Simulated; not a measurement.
## Competing spin states in FeMoClO4

```
CELL_PARAMETERS angstrom
6.68490 0.00000 0.00000
0.00000 6.68490 0.00000
0.00000 0.00000 5.08870
ATOMIC_POSITIONS crystal
Fe 0.50000 0.00000 0.27040
Fe 0.00000 0.50000 0.72960
Mo 0.00000 0.00000 0.00000
Mo 0.50000 0.50000 0.00000
Cl 0.50000 0.00000 0.70910
Cl 0.00000 0.50000 0.29090
O 0.50000 0.71080 0.20670
O 0.78920 0.00000 0.20670
O 0.50000 0.28920 0.20670
O 0.21080 0.00000 0.20670
O 0.00000 0.78920 0.79330
O 0.28920 0.50000 0.79330
O 0.00000 0.21080 0.79330
O 0.71080 0.50000 0.79330
```

Computed with plane-wave PAW DFT: r2SCAN with U_eff = 3.1 eV on Fe d (all-electron-ortho-atomic projectors), 500 eV cutoff, 4×4×6 Γ-centred mesh, fermi-dirac occupations of width 0.050 eV. The atoms are fixed and numbered as listed; spin is collinear, without spin-orbit coupling.

Different starts of the self-consistent cycle ended in different solutions. Their moments in μB:

```
state   Fe1    Fe2  other atoms together  size of the net moment a cell
    A  3.96   3.96                  1.08                          10.00
    B  0.00   0.00                  0.00                           0.00
    C  3.95  -3.95                  0.00                           0.00
```

Site moments are taken in small spheres that don't touch (radius about 0.4 of the atom's shortest bond), so those of the magnetic atoms read low, and they needn't add up to the net moment. State B was run without spin polarisation.

Problem. Rank the states by energy at zero smearing.

Solution. State C (antiparallel, compensated) comes first by a margin too small to trust; A (parallel moments) lies 0.6 meV above it, B (without moments) lies 478 meV above it, all counted an atom of the cell. The two lowest differ by only 4.3 meV for each atom with a column above, which mesh or functional could overturn.

Problem. Which states have a gap on the mesh, and what pressure does each exert on this cell?

Solution. A: gap 2.28 eV, 1.9 GPa; B: no gap, -3.5 GPa; C: gap 2.45 eV, 1.8 GPa (positive in compression). Moments take up room: without them the pressure is lower, so that state wants a smaller cell.

Problem. How much does the cell gain by forming moments?

Solution. 478 meV an atom of the cell, or 3347 meV for each Fe atom, against state B, which has none. A run without spin would miss this and give wrong energies and forces. That state isn't the paramagnet, which keeps its moments, so this is no ordering energy, and a U raises it further by its penalty on part-filled orbitals.

The cell is that of a Crystallography Open Database entry, unchanged.

Caveats: only orders that fit this cell and collinear spins were tried, so the true order may need a larger cell or canted moments; atoms and cell are not relaxed, and each state would relax in its own way; the U is a value in common use, not computed for this crystal; the k mesh is coarse, so differences of a few meV are uncertain where a state is a metal; one start a pattern, so a lower state of the same pattern may exist; the nearest magnetic pairs stand parallel in every state found, so their coupling isn't measured.
